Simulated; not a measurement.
CuO:

```
Cu O
1.0
     2.34185   -1.71130    0.00000
    -1.49182   -1.71130   -5.05787
     2.34185    5.13390    0.00000
Cu O
4 4
Direct
  0.32133 0.95658 0.29054
  0.67867 0.04342 0.70946
  0.32256 0.52186 0.68365
  0.67744 0.47814 0.31635
  0.41767 0.70732 0.00990
  0.41393 0.79268 0.65850
  0.22494 0.34817 0.07342
  0.94346 0.15183 0.25818
```

Program: an electronic-structure code. Alike in all runs: task band structure; potentials or basis built-in PAW; no spin polarisation; cell as given; k mesh 9 × 5 × 5; smearing fermi-dirac 0.05 eV.

Problem. Order these runs on this cell by their pressure, lowest first.
A. level LDA; cutoff (eV) 420
B. level PBEsol; cutoff (eV) 420
C. level PBEsol+U; U Cu d U = 5.3 eV; cutoff (eV) 420; hubbard projectors ortho-atomic (the default); double counting fll (the default)
D. level r2SCAN+U; U Cu d U = 5.3 eV; cutoff (eV) 500; hubbard projectors ortho-atomic (the default); double counting fll (the default)
E. level LDA+U; U Cu d U = 4.5 eV; cutoff (eV) 420; hubbard projectors ortho-atomic (the default); double counting fll (the default)

Solution. A (39.5 GPa), E (42.1 GPa), B (46.9 GPa), C (50.0 GPa), D (52.6 GPa).

Caveats: the pressure on the cell as given is tens of GPa; the run has no spin polarisation; the PAW data sets come from PBE, with cores solved anew for the run's functional, which leaves a small shift of forces and pressure; U without spin polarisation on a metal has little footing (some runs).

Not every run made on this cell is shown here.

Wall times with 8 atoms in the input: LDA band structure, 32 s; PBEsol band structure, 36 s; LDA+U band structure, 41 s; PBEsol+U band structure, 53 s; r2SCAN+U band structure, 74 s. They ran on 4 threads of various AMD EPYC and Arm Neoverse processors. Each time covers all that its run computed. The hosts were shared, and the program was a development build.
